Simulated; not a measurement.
An input and the part of its output that reports the observables at the nuclei.

The start is an entry of the Crystallography Open Database (COD).

```yaml
crystal:
  lattice:
    - [5.8931, 0.0, 0.0]
    - [0.0, 5.4904, 0.0]
    - [0.0, 0.0, 4.7528]
  atoms:
    - { symbol: Pb, position: [0.2297, 0.9884, 0.25] }
    - { symbol: Pb, position: [0.7703, 0.0116, 0.75] }
    - { symbol: Pb, position: [0.2297, 0.5116, 0.75] }
    - { symbol: Pb, position: [0.7703, 0.4884, 0.25] }
    - { symbol: O, position: [0.8653, 0.0917, 0.25] }
    - { symbol: O, position: [0.1347, 0.9083, 0.75] }
    - { symbol: O, position: [0.8653, 0.4083, 0.75] }
    - { symbol: O, position: [0.1347, 0.5917, 0.25] }
kpoints:
  mp_grid: { grid: [6, 6, 7] }
scf:
  occupations: { method: fermi_dirac, width: 0.01 }
hamiltonian:
  xc: r2scan
  pseudopotentials: { kind: paw }
output:
  forces: true
  stress: true
  populations: true
  efg: { quadrupole_moments_barn: { O: -0.02558 }, contact_densities: true }
relax:
  f_tol: 0.02
  max_steps: 60
```

```sh
dft run input.yaml --threads 1 --pin off --max-ram 3072MiB --backend cpu --events-out ev --progress --plain --runs-dir out
```

The run relaxes the ions first, and the block belongs to the relaxed positions.

Of the output, the block on the nuclei alone is shown; the set-up, the SCF iterations, energies, forces and stress are cut.

```
--- PAW observables at the nuclei: V_zz in 10²¹ V/m², potentials from the cell's mean, atoms counted from 1 ---
  atom   1  Pb V_zz =   -41.496718   η = 0.3749   by run symmetry: allowed
            electrostatic potential = -17480.847107 V   contact ρ = 16525421.100608 e/Å³
  atom   2  Pb V_zz =   -41.496718   η = 0.3749   by run symmetry: allowed
            electrostatic potential = -17480.847107 V   contact ρ = 16525421.100608 e/Å³
  atom   3  Pb V_zz =   -41.496718   η = 0.3749   by run symmetry: allowed
            electrostatic potential = -17480.847107 V   contact ρ = 16525421.100608 e/Å³
  atom   4  Pb V_zz =   -41.496718   η = 0.3749   by run symmetry: allowed
            electrostatic potential = -17480.847107 V   contact ρ = 16525421.100608 e/Å³
  atom   5  O  V_zz =    +3.591925   η = 0.2187   by run symmetry: allowed   C_q = -2.2217 MHz
            electrostatic potential = -627.482923 V   contact ρ = 2154.324164 e/Å³
  atom   6  O  V_zz =    +3.591925   η = 0.2187   by run symmetry: allowed   C_q = -2.2217 MHz
            electrostatic potential = -627.482923 V   contact ρ = 2154.324164 e/Å³
  atom   7  O  V_zz =    +3.591925   η = 0.2187   by run symmetry: allowed   C_q = -2.2217 MHz
            electrostatic potential = -627.482923 V   contact ρ = 2154.324164 e/Å³
  atom   8  O  V_zz =    +3.591925   η = 0.2187   by run symmetry: allowed   C_q = -2.2217 MHz
            electrostatic potential = -627.482923 V   contact ρ = 2154.324164 e/Å³
```

The relaxation (3 steps) took 7.5 min of wall time (7.5 min of CPU time) and 1.2 GiB at its peak, on 1 thread of Arm Neoverse N1 (aarch64; 36 cores open to the job, memory cap 3.0 GiB, no GPU), a shared host with a load of 0.9 a core.

Spin–orbit coupling is left out, which by the program's warning shifts gradients at and beside heavy atoms such as Pb by some per cent, and by up to a factor of two.
